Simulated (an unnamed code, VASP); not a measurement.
## SiO2: VASP beside the unnamed code

One calculation is typed for both programs; each brings its own data sets. How far apart do they land? The cell is taken from a series of runs on this material, whose earlier steps may have relaxed, scaled, displaced or heated it; both programs get it as it stands.

Calculated with the unnamed code; plane waves, with VASP 6.6.1 beside it; PBEsol.

### Step 1. The starting structure

Symmetry: I4/mmm, No. 139, tetragonal system. The conventional cell has a = 8.944 Å, b = 8.944 Å, c = 5.224 Å, α = 90.00°, β = 90.00°, γ = 90.00°. Nearest to Si lie 4 O at 1.60 to 1.61 Å. Nearest to O lie 2 Si at 1.61 Å. Nearest to O lie 2 Si at 1.60 Å. Farther neighbours and most contacts between anions are not listed.

Coordinates:

```
Si O
1.0
    -4.47204    4.47204    2.61177
     4.47204   -4.47204    2.61177
     4.47204    4.47204   -2.61177
Si O
4 8
Direct
  0.82316 0.82316 0.64633
  0.17684 0.82316 0.00000
  0.82316 0.17684 0.00000
  0.17684 0.17684 0.35367
  0.00000 0.79009 0.79009
  0.20991 0.00000 0.20991
  0.79009 0.00000 0.79009
  0.00000 0.20991 0.20991
  0.00000 0.00000 0.50000
  0.50000 0.00000 0.00000
  0.00000 0.50000 0.00000
  0.50000 0.50000 0.50000
```

### Step 2. VASP: single point, PBEsol

A single point takes one fixed geometry, so differences don't come from the geometry; what else differs is listed under the comparison.

Lines of VASP's logs that name or quote its potential files are left out.

INCAR

```
SYSTEM = SiO2
PREC = Accurate
ENCUT = 520
EDIFF = 1E-06
NELM = 120
ISMEAR = 0
SIGMA = 0.01
LREAL = .FALSE.
ALGO = Normal
GGA = PS
NBANDS = 44
LORBIT = 11
LWAVE = .FALSE.
LCHARG = .FALSE.
ISIF = 2
LASPH = .TRUE.
GGA_COMPAT = .FALSE.
EFERMI = MIDGAP
KPAR = 2
```

POSCAR

```
SiO2
1.0
   -4.4720405200      4.4720405200      2.6117703500
    4.4720405200     -4.4720405200      2.6117703500
    4.4720405200      4.4720405200     -2.6117703500
Si O
4 8
Direct
    0.8231632849      0.8231632849      0.6463265698
    0.1768367151      0.8231632849      0.0000000000
    0.8231632849      0.1768367151      0.0000000000
    0.1768367151      0.1768367151      0.3536734302
    0.0000000000      0.7900935021      0.7900935021
    0.2099064979      0.0000000000      0.2099064979
    0.7900935021      0.0000000000      0.7900935021
    0.0000000000      0.2099064979      0.2099064979
    0.0000000000      0.0000000000      0.5000000000
    0.5000000000      0.0000000000      0.0000000000
    0.0000000000      0.5000000000      0.0000000000
    0.5000000000      0.5000000000      0.5000000000
```

KPOINTS

```
Automatic mesh
0
Gamma
4 4 4
0 0 0
```

The projector-augmented-wave data sets are Si and O (PBE family, release 64).

On the command line:

```console
> mpirun -np 2 vasp_std
```

Numbers of over 12 decimals in the logs are rounded to 6 here.

Log:

```text
[banner, memory and clock lines left out]
running    2 mpi-ranks, on    1 nodes
 distrk:  each k-point on    1 cores,    2 groups
 distr:  one band on    1 cores,    1 groups

 POSCAR found type information on POSCAR SiO
 POSCAR found :  2 types and      12 ions
|                                                                             |
|               ----> ADVICE to this user running VASP <----                  |
|                                                                             |
|     You enforced a specific xc type in the INCAR file but a different       |
|     [... a line on the potential file left out ...]
|     I HOPE YOU KNOW WHAT YOU ARE DOING!                                     |
|                                                                             |

 LDA part: xc-table for (Slater+PW92), standard interpolation
 POSCAR, INCAR and KPOINTS ok, starting setup
 FFT: planning ... GRIDC
 FFT: planning ... GRID_SOFT
 FFT: planning ... GRID
 WAVECAR not read
 entering main loop
       N       E                     dE             d eps       ncg     rms          rms(c)
DAV:   1     0.444352887927E+03    0.44435E+03   -0.31526E+04  1144   0.129E+03
DAV:   2    -0.705182806229E+02   -0.51487E+03   -0.49258E+03  1484   0.311E+02
DAV:   3    -0.110701511578E+03   -0.40183E+02   -0.39978E+02  1392   0.932E+01
DAV:   4    -0.111299746269E+03   -0.59823E+00   -0.59702E+00  1424   0.125E+01
DAV:   5    -0.111311571302E+03   -0.11825E-01   -0.11816E-01  1408   0.171E+00    0.296E+01
DAV:   6    -0.987945755195E+02    0.12517E+02   -0.47667E+01  1316   0.312E+01    0.143E+01
DAV:   7    -0.986371204435E+02    0.15746E+00   -0.14341E+00  1376   0.474E+00    0.519E+00
DAV:   8    -0.985682790961E+02    0.68841E-01   -0.80478E-02  1396   0.169E+00    0.185E+00
DAV:   9    -0.985724658969E+02   -0.41868E-02   -0.38532E-02  1248   0.108E+00    0.422E-01
DAV:  10    -0.985836286728E+02   -0.11163E-01   -0.82088E-03  1208   0.383E-01    0.142E-01
DAV:  11    -0.985840577491E+02   -0.42908E-03   -0.24928E-03  1328   0.261E-01    0.561E-02
DAV:  12    -0.985841459871E+02   -0.88238E-04   -0.15396E-04  1260   0.657E-02    0.406E-02
DAV:  13    -0.985841626213E+02   -0.16634E-04   -0.11701E-05  1320   0.244E-02    0.151E-02
DAV:  14    -0.985841645537E+02   -0.19324E-05   -0.98231E-06  1260   0.167E-02    0.387E-03
DAV:  15    -0.985841645581E+02   -0.44629E-08   -0.47187E-07   952   0.466E-03
   1 F= -.98584165E+02 E0= -.98584165E+02  d E =0.000000E+00
```

Parts of OUTCAR (step 2):

```text
ion  position               nearest neighbor table
   1  0.823  0.823  0.646-  12 1.60   9 1.60   5 1.61   7 1.61
   2  0.177  0.823  0.000-  10 1.60  11 1.60   5 1.61   6 1.61
   3  0.823  0.177  0.000-  10 1.60  11 1.60   7 1.61   8 1.61
   4  0.177  0.177  0.354-  12 1.60   9 1.60   6 1.61   8 1.61
   5  0.000  0.790  0.790-   1 1.61   2 1.61
   6  0.210  0.000  0.210-   4 1.61   2 1.61
   7  0.790  0.000  0.790-   1 1.61   3 1.61
   8  0.000  0.210  0.210-   4 1.61   3 1.61
   9  0.000  0.000  0.500-   1 1.60   4 1.60
  10  0.500  0.000  0.000-   2 1.60   3 1.60
  11  0.000  0.500  0.000-   2 1.60   3 1.60
  12  0.500  0.500  0.500-   1 1.60   4 1.60

  LATTYP: Found a body centered tetragonal cell.
 ALAT       =     8.9440810400
 C/A-ratio  =     0.5840220674

 Subroutine GETGRP returns: Found 16 space group operations
 (whereof 16 operations were pure point group operations)

The static configuration has the point symmetry D_4h.

 Found     13 irreducible k-points:

   k-points           NKPTS =     13   k-points in BZ     NKDIM =     13   number of bands    NBANDS=     44

   dimension x,y,z NGX =    54 NGY =   54 NGZ =   54
   dimension x,y,z NGXF=   108 NGYF=  108 NGZF=  108

   ENCUT  =  520.0 eV  38.22 Ry    6.18 a.u.  12.72 12.72 12.72*2*pi/ulx,y,z

   NELECT =      64.0000    total number of electrons

 k-points in reciprocal lattice and weights: Automatic mesh
   0.00000000  0.00000000  0.00000000       0.016
   0.25000000  0.00000000  0.00000000       0.125
   0.50000000  0.00000000  0.00000000       0.062
   0.25000000  0.25000000  0.00000000       0.125
   0.50000000  0.25000000  0.00000000       0.250
  -0.25000000  0.25000000  0.00000000       0.062
   0.50000000  0.50000000  0.00000000       0.031
   0.25000000  0.25000000  0.25000000       0.031
  -0.25000000  0.25000000  0.25000000       0.062
   0.50000000  0.50000000  0.25000000       0.062
  -0.25000000  0.50000000  0.25000000       0.125
  -0.25000000 -0.25000000  0.25000000       0.031
   0.50000000  0.50000000  0.50000000       0.016

 average (electrostatic) potential at core
       1 -88.5673       2 -88.5673       3 -88.5673       4 -88.5673       5 -74.7031
       6 -74.7031       7 -74.7031       8 -74.7031       9 -74.6821      10 -74.6821
      11 -74.6821      12 -74.6821

 E-fermi :   1.6307

 k-point     1 :       0.0000    0.0000    0.0000
  band No.  band energies     occupation
    ...
     28      -2.5229      2.00000
     29      -1.9968      2.00000
     30      -1.7929      2.00000
     31      -1.1346      2.00000
     32      -1.1273      2.00000
     33       4.3829      0.00000
     34       7.3090      0.00000
     35       7.3818      0.00000
     36       7.8209      0.00000
     37       8.0497      0.00000
    ...

 k-point     2 :       0.2500    0.0000    0.0000
  band No.  band energies     occupation
    ...
     28      -2.4382      2.00000
     29      -2.0973      2.00000
     30      -1.8914      2.00000
     31      -1.5433      2.00000
     32      -1.2418      2.00000
     33       5.0777      0.00000
     34       7.3871      0.00000
     35       7.8802      0.00000
     36       8.0080      0.00000
     37       8.1707      0.00000
    ...

 k-point     3 :       0.5000    0.0000    0.0000
  band No.  band energies     occupation
    ...
     28      -2.2818      2.00000
     29      -2.2399      2.00000
     30      -1.9013      2.00000
     31      -1.7213      2.00000
     32      -1.3992      2.00000
     33       6.5493      0.00000
     34       6.7101      0.00000
     35       7.6244      0.00000
     36       7.7125      0.00000
     37       8.2287      0.00000
    ...

  Total        2.3821150      2.3821150      3.0570299      0.0000000      0.0000000     -0.0000000
  in kB       18.2669850     18.2669850     23.4424948      0.0000000      0.0000000     -0.0000000
  external PRESSURE =      19.9921550 kB  Pullay stress =       0.0000000 kB

  energy-cutoff  :      520.00
  volume of cell :      208.93
      direct lattice vectors                 reciprocal lattice vectors
    -4.472040520  4.472040520  2.611770350     0.000000000  0.111805785  0.191441028
     4.472040520 -4.472040520  2.611770350     0.111805785  0.000000000  0.191441028
     4.472040520  4.472040520 -2.611770350     0.111805785  0.111805785  0.000000000

 POSITION                                       TOTAL-FORCE (eV/Angst)
 -----------------------------------------------------------------------------------
      2.89040      2.89040      2.61177        -0.008288     -0.008288      0.000000
      2.89040     -2.89040      2.61177        -0.008288      0.008288      0.000000
     -2.89040      2.89040      2.61177         0.008288     -0.008288      0.000000
      1.58164      1.58164      0.00000         0.008288      0.008288     -0.000000
      7.06666      0.00000      0.00000        -0.006894     -0.000000     -0.000000
      0.00000      1.87742      0.00000        -0.000000      0.006894      0.000000
      0.00000      7.06666      0.00000        -0.000000     -0.006894     -0.000000
      1.87742      0.00000      0.00000         0.006894      0.000000      0.000000
      2.23602      2.23602     -1.30589        -0.000000     -0.000000     -0.000000
     -2.23602      2.23602      1.30589        -0.000000      0.000000     -0.000000
      2.23602     -2.23602      1.30589        -0.000000     -0.000000     -0.000000
      2.23602      2.23602      1.30589        -0.000000     -0.000000     -0.000000
 -----------------------------------------------------------------------------------
    total drift:                               -0.000000      0.000000     -0.000000

  FREE ENERGIE OF THE ION-ELECTRON SYSTEM (eV)
  ---------------------------------------------------
  free  energy   TOTEN  =       -98.5841645581 eV

  energy  without entropy=      -98.5841645581  energy(sigma->0) =      -98.58416456

 total charge
# of ion       s       p       d       tot
------------------------------------------
    1        0.641   1.017   0.000   1.658
    2        0.641   1.017   0.000   1.658
    3        0.641   1.017   0.000   1.658
    4        0.641   1.017   0.000   1.658
    5        1.542   3.702   0.000   5.244
    6        1.542   3.702   0.000   5.244
    7        1.542   3.702   0.000   5.244
    8        1.542   3.702   0.000   5.244
    9        1.539   3.720   0.000   5.259
   10        1.539   3.720   0.000   5.259
   11        1.539   3.720   0.000   5.259
   12        1.539   3.720   0.000   5.259
--------------------------------------------------
tot         14.885  33.756   0.000  48.641

[... 3 further parts left out ...]
```

The run ends at a pressure of 2.00 GPa, with forces up to 0.012 eV/Å.

### Step 3. The unnamed code: single point, PBEsol

The unnamed code runs on its PAW soft_1 files.

The same cell, functional and mesh now go to the unnamed code, which takes its cutoff from its data sets.

input.yaml

```yaml
crystal:
  lattice:
    - [-4.47204052, 4.47204052, 2.61177035]
    - [4.47204052, -4.47204052, 2.61177035]
    - [4.47204052, 4.47204052, -2.61177035]
  atoms:
    - { symbol: Si, position: [0.8231632849, 0.8231632849, 0.6463265698] }
    - { symbol: Si, position: [0.1768367151, 0.8231632849, 0.0] }
    - { symbol: Si, position: [0.8231632849, 0.1768367151, 0.0] }
    - { symbol: Si, position: [0.1768367151, 0.1768367151, 0.3536734302] }
    - { symbol: O, position: [0.0, 0.7900935021, 0.7900935021] }
    - { symbol: O, position: [0.2099064979, 0.0, 0.2099064979] }
    - { symbol: O, position: [0.7900935021, 0.0, 0.7900935021] }
    - { symbol: O, position: [0.0, 0.2099064979, 0.2099064979] }
    - { symbol: O, position: [0.0, 0.0, 0.5] }
    - { symbol: O, position: [0.5, 0.0, 0.0] }
    - { symbol: O, position: [0.0, 0.5, 0.0] }
    - { symbol: O, position: [0.5, 0.5, 0.5] }
kpoints:
  mp_grid: { grid: [4, 4, 4] }
scf:
  occupations: { method: fixed }
hamiltonian:
  xc: pbesol
  pseudopotentials:
    kind: paw
    frozen_core: stored
    paw: { folder: soft_1 }
    xc_functional: pbe
output:
  forces: false
  stress: false
  efg: { quadrupole_moments_barn: { O: -0.02558 } }
  write_density: true
  write_potential: true
  elf: true
  volumetric_format: npy
```

On the command line:

```console
> dft run input.yaml --threads 4 --pin off --max-ram 8192MiB --backend cpu --events-out ev --progress --plain --runs-dir out
```

Log:

```text
Engine: dft, aarch64-unknown-linux-gnu
Pseudopotentials: kind: paw
Pseudopotential: Si, paw, valence charge 4, recommended cutoff 420 eV (normal), soft_1/Si.paw
Pseudopotential: O, paw, valence charge 6, recommended cutoff 420 eV (normal), soft_1/O.paw
Functional definition: PBEsol
  exchange = pbesol_x
  correlation = pbesol_c
Crystal: 12 atoms, lattice volume = 208.933 Å³
Basis set: ecut = 420 eV, 4053 PW (Γ)
Bands: 44, of which v1, the nominal top of the filled ones, is band 32 counted from 1 (31 counted from 0)
Symmetry: 16 space group operations
Space group: I4/mmm (ITA 139), of the structure as read, at distance tolerance 5.9e-5 Å
k-points: 13 of 64
Non-local potential: Si, projectors of the file, l = 0: 2, l = 1: 2, l = 2: 1
Non-local potential: O, projectors of the file, l = 0: 2, l = 1: 2, l = 2: 1
PAW form: soft (Blöchl's): semilocal exchange-correlation on the pseudo side does not see the compensation charge
PAW frozen core: Si, as the file was generated: the input asks for it (`frozen_core: stored`)
PAW frozen core: O, as the file was generated: the input asks for it (`frozen_core: stored`)
PAW one-centre angular grid: Si, 110 points (default); XC on 64 Gauss nodes
PAW one-centre angular grid: O, 110 points (default); XC on 64 Gauss nodes
Initial density: superposition of atomic densities (chi_scale 0.1, normalization cell, long waves kept (reshape's long-wave potential 0.04 eV rms))
Initial wavefunctions: pseudopotential atomic-orbital guess
Functional: x = pbesol(κ = 0.804, μ = 0.123457), c = pbesol(β = 0.046)
SCF iter   1: F=—  HF=-6993.086002 eV  |F-HF|=—  |Δ(HF+E_count)|=         —  Δρ=1.10e-1  dr2=2.32e1  ethr=3.10e-3  ⟨swp⟩=4.9  Hψ=2307  notcnv=0  defer=112
preconditioner: auto → Resta (q_TF=auto, 2.240 Å⁻¹)  ε∞=2.3  [insulator: Δε(μ)=7.320 eV  Ē_g=17.953 eV  n_scr=44 (ndim 8)  ℏωp=20.6 eV  f_vac=0.247  ε∞_Penn≈2.3]
SCF iter   2: F=—  HF=-6986.560908 eV  |F-HF|=—  |Δ(HF+E_count)|=    6.53e0  Δρ=3.87e-2  dr2=1.27e0  ethr=3.10e-3  ⟨swp⟩=3.8  Hψ=1568  notcnv=0  defer=109
SCF iter   3: F=—  HF=-6986.380781 eV  |F-HF|=—  |Δ(HF+E_count)|=   1.80e-1  Δρ=1.76e-2  dr2=4.04e-1  ethr=1.98e-3  ⟨swp⟩=2.0  Hψ=525  notcnv=0  defer=124
SCF iter   4: F=—  HF=-6986.353605 eV  |F-HF|=—  |Δ(HF+E_count)|=   2.72e-2  Δρ=1.51e-3  dr2=6.26e-3  ethr=6.31e-4  ⟨swp⟩=2.7  Hψ=904  notcnv=0  defer=127
SCF iter   5: F=—  HF=-6986.363397 eV  |F-HF|=—  |Δ(HF+E_count)|=   9.79e-3  Δρ=5.57e-4  dr2=4.02e-4  ethr=9.78e-6  ⟨swp⟩=3.9  Hψ=957  notcnv=0  defer=130
SCF iter   6: F=—  HF=-6986.363520 eV  |F-HF|=—  |Δ(HF+E_count)|=   1.23e-4  Δρ=1.98e-4  dr2=6.04e-5  ethr=6.29e-7  ⟨swp⟩=2.2  Hψ=856  notcnv=0  defer=128
SCF iter   7: F=—  HF=-6986.363541 eV  |F-HF|=—  |Δ(HF+E_count)|=   2.13e-5  Δρ=1.40e-4  dr2=2.89e-5  ethr=9.44e-8  ⟨swp⟩=2.0  Hψ=943  notcnv=0  defer=126
SCF iter   8: F=—  HF=-6986.363537 eV  |F-HF|=—  |Δ(HF+E_count)|=   4.53e-6  Δρ=5.62e-5  dr2=4.80e-6  ethr=4.52e-8  ⟨swp⟩=2.4  Hψ=772  notcnv=0  defer=127
SCF iter   9: F=—  HF=-6986.363536 eV  |F-HF|=—  |Δ(HF+E_count)|=   9.46e-7  Δρ=1.37e-5  dr2=2.75e-7  ethr=7.50e-9  ⟨swp⟩=2.2  Hψ=794  notcnv=0  defer=127
SCF iter  10: F=-6986.363536 eV  HF=-6986.363536 eV  |F-HF|=2.69e-9  |Δ(HF+E_count)|=   5.64e-8  Δρ=1.64e-6  dr2=3.87e-9  ethr=1.56e-10  ⟨swp⟩=15.2  Hψ=3284  notcnv=0
SCF 1 converged in 10 iterations: F = -6986.363536 eV  dr2 = 3.87e-9
  greatest PAW one-centre occupation: 0.859 electrons in one spin orbital (limit 2), on the O atom at site 6 (counted from 0), in its partial waves of l = 0
WARN: The input density's exchange-correlation potential varies sharply where the density is thin. Do not read a vacuum level from v_tot or v_xc, or from such a field of the output density. On a cell that repeats whose density bears no net charge and no dipole along the vacuum's axis use v_es (v_loc + v_h of the components); under efield.dipole_correction with no amplitude use v_es + v_field, which holds any external [...]
SCF converged after 10 iterations
Free energy (F): -6986.363536 eV
Harris-Foulkes:  -6986.363536 eV  (|F-HF|=2.69e-9)
Internal energy: -6986.363536 eV  (E = F + TS)
E sigma→0 (E₀):  -6986.363536 eV
Fermi energy:    -0.106831 eV
--- Per-component energies (eV) ---
  E_band       = -457.772293
  E_kinetic    = 1553.430047
  E_local      = -5443.495497  (includes V_loc(G=0)·N_el)
  E_nonlocal   = 506.932365
  E_hartree    = 2107.069655
  E_xc         = -793.045098
  E_vxc        = -921.794627  (∫ρ·V_xc dr)
  E_paw        = -3258.009821  (= ΣΔE_a)
  E_vpaw       = -366.990780  (= ΣTr[D̂ρ^β])
  E_aug_tail   = 0.006702  (compensation charges beyond the density's cutoff)
  E_ewald      = -1659.251890
  E_smearing   = -0.000000  (= −TS)
  E_closure    = -0.000000  (closes the sum)
  Σ components = -6986.363536   (vs F -6986.363536, Δ=0.00e0)
--- PAW observables at the nuclei: V_zz in 10²¹ V/m², potentials from the cell's mean, atoms counted from 1 ---
  atom   1  Si V_zz =    +0.356126   η = 0.6920   by run symmetry: allowed
            electrostatic potential = -1351.895145 V   contact ρ = none
  atom   2  Si V_zz =    +0.356126   η = 0.6920   by run symmetry: allowed
            electrostatic potential = -1351.895145 V   contact ρ = none
  atom   3  Si V_zz =    +0.356126   η = 0.6920   by run symmetry: allowed
            electrostatic potential = -1351.895145 V   contact ρ = none
  atom   4  Si V_zz =    +0.356126   η = 0.6920   by run symmetry: allowed
            electrostatic potential = -1351.895145 V   contact ρ = none
  atom   5  O  V_zz =   +10.043820   η = 0.0780   by run symmetry: allowed   C_q = -6.2123 MHz
            electrostatic potential = -615.901951 V   contact ρ = none
  atom   6  O  V_zz =   +10.043820   η = 0.0780   by run symmetry: allowed   C_q = -6.2123 MHz
            electrostatic potential = -615.901951 V   contact ρ = none
  atom   7  O  V_zz =   +10.043820   η = 0.0780   by run symmetry: allowed   C_q = -6.2123 MHz
            electrostatic potential = -615.901951 V   contact ρ = none
  atom   8  O  V_zz =   +10.043820   η = 0.0780   by run symmetry: allowed   C_q = -6.2123 MHz
            electrostatic potential = -615.901951 V   contact ρ = none
  atom   9  O  V_zz =   +10.531130   η = 0.0114   by run symmetry: allowed   C_q = -6.5137 MHz
            electrostatic potential = -615.937955 V   contact ρ = none
  atom  10  O  V_zz =   +10.531130   η = 0.0114   by run symmetry: allowed   C_q = -6.5137 MHz
            electrostatic potential = -615.937955 V   contact ρ = none
  atom  11  O  V_zz =   +10.531130   η = 0.0114   by run symmetry: allowed   C_q = -6.5137 MHz
            electrostatic potential = -615.937955 V   contact ρ = none
  atom  12  O  V_zz =   +10.531130   η = 0.0114   by run symmetry: allowed   C_q = -6.5137 MHz
            electrostatic potential = -615.937955 V   contact ρ = none
--- Band table (eV; the first three rows and the last of 13) ---
  k-point 0: bands = [... 28 lower, -0.9734, -0.7736, -0.1203, -0.1121, 5.4005, 8.3295, 8.4169, 8.8454, ... 8 higher]
  k-point 1: bands = [... 28 lower, -0.7073, -0.6680, -0.2715, -0.1976, 5.7675, 7.8993, 8.4571, 8.8889, ... 8 higher]
  k-point 2: bands = [... 28 lower, -0.5668, -0.5193, -0.4851, -0.3515, 6.5238, 6.9684, 8.5486, 8.7259, ... 8 higher]
  k-point 12: bands = [... 28 lower, -1.1168, -0.3182, -0.1068, -0.1068, 7.5456, 7.5456, 7.5565, 8.1280, ... 8 higher]
```

Wall time 4.9 s (4 threads of Arm Neoverse V1, shared host); peak memory 0.52 GiB.

### Step 4. Comparison

Known differences besides the potentials themselves: fixed occupations in the unnamed code, narrow Gaussian smearing in VASP; the cutoff is 420 eV in the unnamed code and 520 eV in VASP. Total energies have different zeros and are not compared.

Compared:

```csv
quantity,unnamed code,VASP,difference
gap on the k mesh (eV),5.507,5.504,+0.003
```

A gap on the mesh is an upper bound, since the band edges may lie between its points.

### Step 5. Results

```
difference in gap on the k mesh (single point, PBEsol) : 0.0030 eV
```

In words: The difference in gap on the k mesh is 0.0030 eV (single point, PBEsol), within the 0.08 eV picked in this series as the mark of a large difference. How closely two codes agree says nothing of how well the functional describes the real material.

[Lines on the potential files, build, host, timing and source positions are cut from VASP's logs without a mark.]

[Logs are printed without paths, hosts, clocks, repeated set-up lines and the standing remarks that a program may print on its own settings, such as how far it seeks lower states.]

[Hosts, paths, dates, database ids (printed as entryN), source tags and the programs' standing remarks are cut or masked in the printed files.]

[VASP runs that did not converge can be left out without a line of their own.]
